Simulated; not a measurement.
Starting structure of a cell relaxation (symmetry kept):

```cif
data_structure
_symmetry_space_group_name_H-M 'P6_3/mmc'
_symmetry_Int_Tables_number 194
_cell_length_a 4.5020
_cell_length_b 4.5020
_cell_length_c 5.4879
_cell_angle_alpha 90.000
_cell_angle_beta 90.000
_cell_angle_gamma 120.000
_cell_volume 96.33
loop_
_atom_site_label
_atom_site_type_symbol
_atom_site_symmetry_multiplicity
_atom_site_Wyckoff_symbol
_atom_site_fract_x
_atom_site_fract_y
_atom_site_fract_z
_atom_site_occupancy
Mn1 Mn 2 a 0.00000 0.00000 0.00000 1
Mn2 Mn 2 d 0.33333 0.66667 0.75000 1
Sn1 Sn 2 c 0.33333 0.66667 0.25000 1
```

Computed with DFT LDA, scalar-relativistic, plane waves, PAW.

Plane waves to 420 eV, a k mesh through Γ of 9×9×8 on the computed 6-atom cell and Gaussian smearing (0.10 eV); collinear spin from starting moments 3.48 3.48 3.19 3.19 0 0 μB.

Q: What does it relax to?

A: The volume falls by 1.96 Å³/atom to 14.09 Å³/atom, and the energy falls by 77.9 meV/atom. The cell ends with a moment of 9.46 μB (only this magnetic start was tried). Final structure:
```xyz
6
Lattice="4.3290 0.0000 0.0000 -2.1645 3.7490 0.0000 0.0000 0.0000 5.2097" Properties=species:S:1:pos:R:3 pbc="T T T"
Mn    0.0000    0.0000    0.0000
Mn    0.0000    0.0000    2.6049
Mn    0.0000    2.4993    3.9073
Mn    2.1645    1.2497    1.3024
Sn    0.0000    2.4993    1.3024
Sn    2.1645    1.2497    3.9073
```

The state reached may not be the lowest one. The program reads another magnetic order as possibly lower. Only parallel moments were tried here.

Cost: 1 run of about 6.1 core-minutes, on Arm Neoverse V2 (shared hosts).